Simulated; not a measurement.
Runs of the program on AlIr. It takes space group Pm-3m (No. 221, cubic). The conventional cell has a = 2.995 Å, b = 2.995 Å, c = 2.995 Å, α = 90.00°, β = 90.00°, γ = 90.00°. Ir (site symmetry m-3m) has 8 Al at 2.59 Å as nearest neighbours. Al (site symmetry m-3m) has 8 Ir at 2.59 Å as nearest neighbours. The cell comes from a database or a generator and needn't be the stable form of this composition.

```csv
task,level,spin,cell,k mesh,cutoff (eV),mesh quality,gap on the mesh (eV),pressure (GPa),relaxed volume (Å³/atom)
single point,HSE06,"SOC, no magnetisation",as given,4 × 4 × 4,420,coarse,(a),-0.1,-
single point,HF,off,as given,5 × 5 × 5,420,not flagged,6.39,-1.9,-
relaxation of cell and atoms,HF,off,relaxed,5 × 5 × 5,420,not flagged,6.42,0.0,13.33
single point,r2SCANh,off,as given,5 × 5 × 5,500,not flagged,1.65,-3.6,-
relaxation of cell and atoms,HSE03,off,relaxed,5 × 5 × 5,420,not flagged,(b),0.0,13.27
```

Alike in all rows: potentials or basis built-in PAW; smearing fermi-dirac 0.05 eV.

**Question.** Estimate the missing entries.

**Answer.** (a) none; (b) 1.44.

Caveats: some runs use coarse meshes; the PAW data sets come from PBE, with cores solved anew for the run's functional, which leaves a small shift of forces and pressure; odd divisions of the mesh miss points on the zone boundary, where band edges often lie, so the gap on the mesh can be too wide (some runs); spin-orbit coupling is left out, which moves the levels of the heavy elements (some runs); the thresholds are loose for stress (some runs); the plane-wave basis is chosen anew once the cell has moved, so the energies of steps on either side of that aren't comparable (some runs).

A k mesh can miss the band edges, and rows without SOC leave out spin-orbit coupling on Ir.

Cost: 5 timed runs behind this (inputs of 2 atoms) needed 10 to 30 s of wall time each (median 20 s), on 2 threads of AMD EPYC 7R13 (Zen 3) or Arm Neoverse V1, plus one NVIDIA H100 GPU for 4 of the runs. For example: r2SCANh single point, 10 s on 2 threads; HF single point, 30 s on one NVIDIA H100 GPU, with 2 threads. This isn't a like-for-like benchmark. The hosts were shared, so the times are rough. The program was a development build.
